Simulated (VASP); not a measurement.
CrB2 under changes of volume

One of the cells (7.424 Å³/atom); the others are scaled copies at fixed shape and fractional positions:

```
Cr B
1.0
     2.94941    0.00000    0.00000
    -1.47470    2.55426    0.00000
     0.00000    0.00000    2.95640
Cr B
1 2
Direct
  0.00000 0.00000 0.00000
  0.66667 0.33333 0.50000
  0.33333 0.66667 0.50000
```

```yaml
Program: VASP 6.6.1
Functional: PBEsol
Potentials_or_basis: VASP PAW PBE potentials, release 64 (Cr_pv, B)
Cutoff: 520 eV
k_mesh: 8 × 8 × 8
Occupations: fermi-dirac, width 0.05 eV
Spin: collinear spin, ferromagnetic start
Starting_moments: "[3.0, 0.0, 0.0] μB"
```

```csv
volume (Å³/atom),energy over the lowest point (meV/atom),pressure (GPa),moment (μB per cell)
7.127,?,?,?
7.276,2.98,6.3,0.78
7.424,0.00,0.2,0.82
7.573,2.48,-5.5,0.87
7.721,9.90,-10.6,0.92
```

Problem. What does the run at 7.127 Å³/atom give?

Solution. Energy over the lowest point 12.08 meV/atom; pressure 13.0 GPa; moment 0.71 μB per cell.

Worked out: A Birch-Murnaghan fit of order 2 (a polynomial in V^(-2/3)) to the other rows has its minimum at 7.43 Å³/atom with B0 = V·E''(V) = 294 GPa at fixed shape and positions, which overstates the stiffness. It gives 12.06 meV/atom at 7.127 Å³/atom, against the run's 12.08, and -dE/dV = 13.3 GPa, against 13.0. A straight line through the other rows of the moment, of slope 0.317 μB per Å³/atom, extrapolates to 0.73 μB, against the run's 0.71.

Energies are extrapolated to zero smearing.

Caveats: the PAW data sets were made with another functional, which shifts forces and pressure a little; a cell with one magnetic atom can't hold antiferromagnetic order, which such compounds often take.

Timing: 4 timed runs behind this (PBEsol equation of state; inputs of 3 atoms) needed 17 to 19 s of wall time each, on one MPI rank of Intel Xeon 6975P-C (Granite Rapids). Launch command: `mpirun -np 1 vasp_std > vasp.out`. The hosts were shared, so the times are rough.
